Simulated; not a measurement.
**NaHF2: how well frozen cores do**

The same cell of NaHF2 is computed with full-potential LAPW, PAW on the default files and all-electron PAW on datasets made for the crystal, to set the results side by side.

Program: an electronic-structure code. Level of theory: DFT PBE, scalar-relativistic. These are calculated values, not measurements.

## 1. Starting point

The structure is trigonal, space group R-3m (No. 166). The conventional cell has a = 3.395 Å, b = 3.395 Å, c = 13.712 Å, α = 90.00°, β = 90.00°, γ = 120.00°. Around Na (site symmetry -3m) lie 6 F at 2.27 Å. H (site symmetry -3m) is surrounded by 2 F at 1.14 Å. Around F (site symmetry 3m) lie 1 H at 1.14 Å.

Coordinates:

```cif
data_structure
_symmetry_space_group_name_H-M 'P 1'
_symmetry_Int_Tables_number 1
_cell_length_a 4.9733
_cell_length_b 4.9733
_cell_length_c 4.9733
_cell_angle_alpha 39.910
_cell_angle_beta 39.910
_cell_angle_gamma 39.910
_cell_volume 45.61
loop_
_atom_site_label
_atom_site_type_symbol
_atom_site_fract_x
_atom_site_fract_y
_atom_site_fract_z
_atom_site_occupancy
Na1 Na 0.00000 0.00000 0.00000 1
H1 H 0.50000 0.50000 0.50000 1
F1 F 0.58292 0.58292 0.58292 1
F2 F 0.41708 0.41708 0.41708 1
```

The cell is one relaxed in the Materials Project, used as it stands.

Atoms are numbered in the order of the input: Na1, H2, F3, F4.

## 2. Full-potential LAPW

Input file input.yaml:

```yaml
crystal:
  lattice:
    - [1.6972920983, 0.9799320498, 4.5708320076]
    - [-1.6972920983, 0.9799320498, 4.5708320076]
    - [0.0, -1.9598640997, 4.5708320076]
  atoms:
    - { symbol: Na, position: [0.0, 0.0, 0.0] }
    - { symbol: H, position: [0.5, 0.5, 0.5] }
    - { symbol: F, position: [0.58291882, 0.58291882, 0.58291882] }
    - { symbol: F, position: [0.41708118, 0.41708118, 0.41708118] }
kpoints:
  mp_grid: { grid: [10, 10, 10] }
  band_path:
    path:
      - [0.0, 0.0, 0.0]
      - [0.5, 0.5, 0.5]
      - [0.8026918246, 0.1973081754, 0.5]
      - [0.5, -0.1973081754, 0.1973081754]
      - [0.5, 0.0, 0.0]
      - [0.0, 0.0, 0.0]
      - [0.3486540877, -0.3486540877, 0.0]
      - [0.6513459123, 0.0, 0.3486540877]
      - [0.5, 0.0, 0.5]
    npoints: 14
scf:
  occupations: { method: fermi_dirac, width: 0.03 }
hamiltonian:
  xc: pbe
  pseudopotentials: { kind: all_electron, lapw: { basis_error: 0.001 } }
output:
  forces: true
  stress: true
  eigenvalues: true
  populations: true
  dos: { projected: true, de: 0.2, e_range: [-14, 8] }
```

Launch:

```bash
$ dft run input.yaml --threads 1 --pin off --max-ram 4096MiB --backend cpu --events-out ev --progress --plain --runs-dir out
```

## 3. PAW on the default files

Changes to input.yaml since step 2:

```diff
@@ -28,3 +28,3 @@
   xc: pbe
-  pseudopotentials: { kind: all_electron, lapw: { basis_error: 0.001 } }
+  pseudopotentials: { kind: paw }
 output:
@@ -33,3 +33,9 @@
   eigenvalues: true
+  efg: { contact_densities: true }
   populations: true
+  bader: true
   dos: { projected: true, de: 0.2, e_range: [-14, 8] }
+  write_density: true
+  write_potential: true
+  elf: true
+  volumetric_format: npy
```

## 4. All-electron PAW on datasets made for the crystal

Changes to input.yaml since step 3:

```diff
@@ -23,3 +23,3 @@
       - [0.5, 0.0, 0.5]
-    npoints: 14
+    npoints: 8
 scf:
@@ -28,3 +28,3 @@
   xc: pbe
-  pseudopotentials: { kind: paw }
+  pseudopotentials: { kind: all_electron, datasets: crystal }
 output:
@@ -34,8 +34 @@
   efg: { contact_densities: true }
-  populations: true
-  bader: true
-  dos: { projected: true, de: 0.2, e_range: [-14, 8] }
-  write_density: true
-  write_potential: true
-  elf: true
-  volumetric_format: npy
```

(Steps that only read results are left out.)

Q: Predict the outcome of this session. Wanted: pressure; gap; largest force; Bader charges; highest ELF.

As calculated:

| quantity | value |
| --- | --- |
| pressure | LAPW 3.51, PAW 3.50, crystal datasets 3.52 GPa |
| gap (LAPW) | 7.13 eV, indirect from T to Γ |
| largest force | LAPW 0.035, PAW 0.035, crystal datasets 0.034 eV/Å |
| Bader charges (PAW) | Na1 +0.89, H2 +0.72, F3 -0.81 e |
| highest ELF (PAW) | 0.84, 0.57 Å from F |

**Reading.** The pressure of 3.5 GPa pushes the cell to expand, with the atoms held in place. The gap is 7.13 eV, indirect from T to Γ. It is the Kohn-Sham gap of a semilocal functional, which mostly lies below the gap found in experiment. The top eV of the valence band is mostly F 2p (99 % of the projected weight). The projection holds only the free atom's occupied shells (Na 3s, H 1s, F 2s, F 2p in this range). The field gradient at F3, the largest by crystal datasets, is 10.19 by PAW and 10.11 by crystal datasets (10²¹ V/m²), within 5 %. In pressure, PAW differs from LAPW by -0.01 GPa and less than 0.01 eV in the gap. The forces differ by at most 1 meV/Å in a component, on a largest force of 0.035 eV/Å. The price, with the outputs that each input asks for: 52 s for LAPW against 24 s for PAW, about 2.1 to one.

Timing: 3 timed runs behind this (inputs of 4 atoms) took 24 to 52 s of wall time each, on one thread of Intel Xeon 6975P-C (Granite Rapids). The hosts were shared, so the times are rough. The program was a development build.
